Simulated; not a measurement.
# Te4Mo3: a single-point run

Aim: the field gradients at the nuclei of Te4Mo3, from a sound single-point run.

Program: an electronic-structure code. Level of theory: DFT, PBE, plane-wave PAW, default files, scalar-relativistic. These are calculated values, not measurements.

## Step 1: The starting structure

The structure is trigonal, space group R-3 (No. 148). Conventional cell: a = 10.179 Å, b = 10.179 Å, c = 11.674 Å, α = 90.00°, β = 90.00°, γ = 120.00°. Te (site symmetry 3) has 3 Mo at 2.73 Å as nearest neighbours. Around Te (site symmetry 1) lie 4 Mo at 2.72 to 2.82 Å. Around Mo (site symmetry 1) lie 4 Mo at 2.70 to 2.79 Å and 5 Te at 2.72 to 2.82 Å.

As a file:

```
CELL_PARAMETERS angstrom
5.08950 2.93842 3.89133
-5.08950 2.93842 3.89133
0.00000 -5.87685 3.89133
ATOMIC_POSITIONS crystal
Te 0.29112 0.29112 0.29112
Te 0.70888 0.70888 0.70888
Te 0.87742 0.61856 0.24499
Te 0.24499 0.87742 0.61856
Te 0.61856 0.24499 0.87742
Te 0.12258 0.38144 0.75501
Te 0.75501 0.12258 0.38144
Te 0.38144 0.75501 0.12258
Mo 0.95521 0.25991 0.08152
Mo 0.08152 0.95521 0.25991
Mo 0.25991 0.08152 0.95521
Mo 0.04479 0.74009 0.91848
Mo 0.91848 0.04479 0.74009
Mo 0.74009 0.91848 0.04479
```

## Step 2: Input and run

File input.yaml:

```yaml
crystal:
  lattice:
    - [5.0894994403, 2.9384238719, 3.89133]
    - [-5.0894994403, 2.9384238719, 3.89133]
    - [0.0, -5.8768477438, 3.89133]
  atoms:
    - { symbol: Te, position: [0.29112, 0.29112, 0.29112] }
    - { symbol: Te, position: [0.70888, 0.70888, 0.70888] }
    - { symbol: Te, position: [0.87742, 0.61856, 0.24499] }
    - { symbol: Te, position: [0.24499, 0.87742, 0.61856] }
    - { symbol: Te, position: [0.61856, 0.24499, 0.87742] }
    - { symbol: Te, position: [0.12258, 0.38144, 0.75501] }
    - { symbol: Te, position: [0.75501, 0.12258, 0.38144] }
    - { symbol: Te, position: [0.38144, 0.75501, 0.12258] }
    - { symbol: Mo, position: [0.95521, 0.25991, 0.08152] }
    - { symbol: Mo, position: [0.08152, 0.95521, 0.25991] }
    - { symbol: Mo, position: [0.25991, 0.08152, 0.95521] }
    - { symbol: Mo, position: [0.04479, 0.74009, 0.91848] }
    - { symbol: Mo, position: [0.91848, 0.04479, 0.74009] }
    - { symbol: Mo, position: [0.74009, 0.91848, 0.04479] }
kpoints:
  mp_grid: { grid: [5, 5, 5] }
scf:
  occupations: { method: fixed }
  max_iter: 75
hamiltonian:
  xc: pbe
  pseudopotentials: { kind: paw }
output:
  forces: true
  stress: true
  populations: true
  efg: { quadrupole_moments_barn: { Mo: -0.022 }, contact_densities: true }
```

Launch:

```sh
$ dft run input.yaml --threads 4 --pin off --max-ram 8192MiB --backend cpu --events-out ev --progress --plain --runs-dir out
```

What happens when this is run?

The program finished normally, with warnings (band overlap at count, gradients without spin orbit, metallic iterate). Convergence says nothing about whether the input makes sense.

Look at the input: scf.occupations.method is fixed; scf.occupations.width is missing. What could go wrong: fixed occupations where they can't hold. The run converged, but that does not make its result sound.

The test: set scf.occupations.method to fermi_dirac and scf.occupations.width to 0.02.

Timing: two timed runs behind this (inputs of 14 atoms) took 11 s of wall time each, on 4 threads of Intel Xeon 6975P-C (Granite Rapids). The hosts were shared with other jobs. The program was a development build.
